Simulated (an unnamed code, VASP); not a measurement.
**Two plane-wave programs on AlCo3**

```
CELL_PARAMETERS angstrom
3.62199 0.00000 0.00000
0.00000 3.62199 0.00000
0.00000 0.00000 3.62199
ATOMIC_POSITIONS crystal
Co 0.00000 0.50000 0.50000
Co 0.50000 0.00000 0.50000
Co 0.50000 0.50000 0.00000
Al 0.00000 0.00000 0.00000
```

The cell comes from a database or a generator and needn't be the stable form of this composition.

Alike in both runs: task single point; functional PBEsol; k mesh 8 × 8 × 8; occupations fermi-dirac, width 0.05 eV; collinear spin.

|  | VASP | unnamed code |
| --- | --- | --- |
| version | VASP 6.6.1 | unnamed code |
| potentials or method | VASP PAW PBE potentials, release 64 (Co, Al) | unnamed-code PAW |
| plane-wave cutoff (eV) | 520 | 420 |
| valence electrons in the cell | 30 | 54 |

VASP gave:

| Property | Result |
| --- | --- |
| gap on the k mesh at the Fermi level (eV) | none |
| pressure (GPa) | -13.9 |
| net moment per atom (μB) | 0.97 |
| size of the moment on the site where the two differ most (μB) | 1.34 |

Question: Which values does the unnamed code return?

Answer: gap on the k mesh at the Fermi level (eV): none; pressure (GPa): -13.7; net moment per atom (μB): 0.98; size of the moment on the site where the two differ most (μB): 1.36.

Site moments also hang on the region over which each program counts them. A gap of «none» marks a metal or a gap that the smearing closes. The two sets of potentials don't hold the same shells in valence.

Caveats: the PAW data sets were made with another functional, which shifts forces and pressure a little (VASP); the PAW data sets come from PBE, with cores solved anew for the run's functional, which leaves a small shift of forces and pressure (unnamed code).

Run times:

|  | VASP | unnamed code |
| --- | --- | --- |
| wall time | not given | 6.6 s |
| run on | 1 core | 1 thread |
| processor | AMD EPYC 9R45 (Zen 5) | Intel Xeon at 2.3 GHz |
| launch command | `mpirun -np 1 vasp_std > vasp.out` | `dft run input.yaml --threads 1 --pin off --max-ram 3584MiB --backend cpu --events-out ev --progress --plain --runs-dir out` |

Each run was timed once on a shared host, so it is rough. A run may also have computed things that aren't shown. The unnamed code was a development build. These times show the scale of the cost.
